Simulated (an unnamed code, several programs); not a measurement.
BaIBr (Pnma) from a database structure, relaxed with PBE in the unnamed code (plane waves, PAW): it is orthorhombic, Pnma (No. 62); a = 8.828 Å, b = 5.132 Å, c = 10.183 Å in the conventional setting, 38.45 Å³ an atom. Ba has 4 Br at 3.30–3.35 Å and 5 I at 3.67–3.77 Å; I has 5 Ba at 3.67–3.77 Å; Br has 4 Ba at 3.30–3.35 Å. The cell was then scaled with its shape and fractional coordinates held, which makes it stiffer than a relaxed compression. The values are computed, spin-unpolarised, and not measurements.

```tsv
V (Å³/atom)	E (meV/atom)
36.143	11.99
37.297	2.82
38.450	0.00
40.757	9.60
```

Q: Pass a cubic E = c₀ + c₁u + c₂u² + c₃u³, with u = V − 38.162 Å³, through these points.

A: c₀ = 0.16, c₁ = -1.164, c₂ = 2.117, c₃ = -0.1029 (meV and Å³).

Q: Where is the minimum, and what bulk modulus follows?

A: dE/du = 0 at u = +0.281, so V₀ = 38.44 Å³. B = V₀ d²E/dV² = 38.44 × (2c₂ + 6c₃u) = 38.44 × 4.061 = 156 meV/Å³, and 1 meV/Å³ is 0.16022 GPa: 25 GPa. A third-order Birch-Murnaghan fit to all five points gives 38.45 Å³ and 25 GPa.

Q: Predict the energy and the pressure at the withheld volume, 39.604 Å³.

A: With u = +1.442: E ≈ 2.57 meV and P = −dE/dV ≈ -0.69 GPa. The run gives 2.54 meV and, from its stress, -0.68 GPa.

Timing: 5 of the runs behind this (PBE single point; inputs of 12 atoms) took 36 to 40 s of wall time each (median 39 s), on 2 threads of Arm Neoverse N1. Launch command: `dft run input.yaml --threads 2 --pin off --max-ram 3686MiB --backend cpu --events-out ev --progress --plain --runs-dir out`. The hosts were shared with other jobs. The unnamed code was a development build.
